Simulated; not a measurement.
CdNi₃N: do energies and stresses tell the same story?

Theory: DFT PBE, scalar-relativistic, plane waves, PAW.

Plane waves to 420 eV, a k mesh through Γ of 10×10×10 on the computed 5-atom cell and Gaussian smearing (0.10 eV); no spin polarisation.

Relaxed cell: Pm-3m, a = 3.856 Å, b = 3.856 Å, c = 3.856 Å, α = 90.00°, β = 90.00°, γ = 90.00°, 5 atoms in the primitive cell. Whether it is the stable form of this composition wasn't checked.

Energies at zero smearing and pressures from the stress tensor, at volumes with shape and atoms relaxed:
| V (Å³/atom) | E − E(first) (meV/atom) | P (GPa) |
| --- | --- | --- |
| 10.094 | 0.00 | 31.86 |
| 10.438 | -57.09 | 21.69 |
| 10.782 | -94.11 | 13.16 |
| 11.127 | -114.37 | 6.01 |
| 11.471 | -120.52 | 0.01 |
| 11.815 | -114.88 | -5.01 |
| 12.159 | -99.34 | -9.22 |
| 12.618 | -66.01 | -13.79 |

Task: Check P = −dE/dV between neighbouring volumes, and get the bulk modulus from the pressures alone.

Result: With 1 eV/Å³ = 160.2 GPa:
```tsv
middle V (Å³/atom)	−ΔE/ΔV (GPa)	mean P (GPa)
10.266	26.580	26.773
10.610	17.237	17.422
10.954	9.431	9.584
11.299	2.862	3.011
11.643	-2.622	-2.499
11.987	-7.235	-7.118
12.388	-11.642	-11.508
```

The two differ by 0.19 GPa at most. The mean of two end pressures misses the average over a step by about ΔV² P″/12, up to 0.15 GPa here; with that taken off 0.06 GPa remains. The stress is the derivative of the free energy, not of the energy at zero smearing, and with free energies 0.01 GPa remains. Around V = 11.471 Å³/atom, the two neighbours give B = −V ΔP/ΔV = 11.471 × 11.02 / 0.688 = 183.7 GPa, against B0 = 182.7 GPa from the Birch–Murnaghan fit of the energies.

A ferromagnetic start lost its moments in a first run, so spin was left out; other magnetic orders weren't tried.

Wall times with 5 atoms in the input, where recorded: PBE single point (8 runs), 6.5 to 54 s each; PBE cell relaxation, 31 s. They ran on one thread (processor not recorded). The times give a sense of scale, and aren't a controlled comparison. The program was a development build.
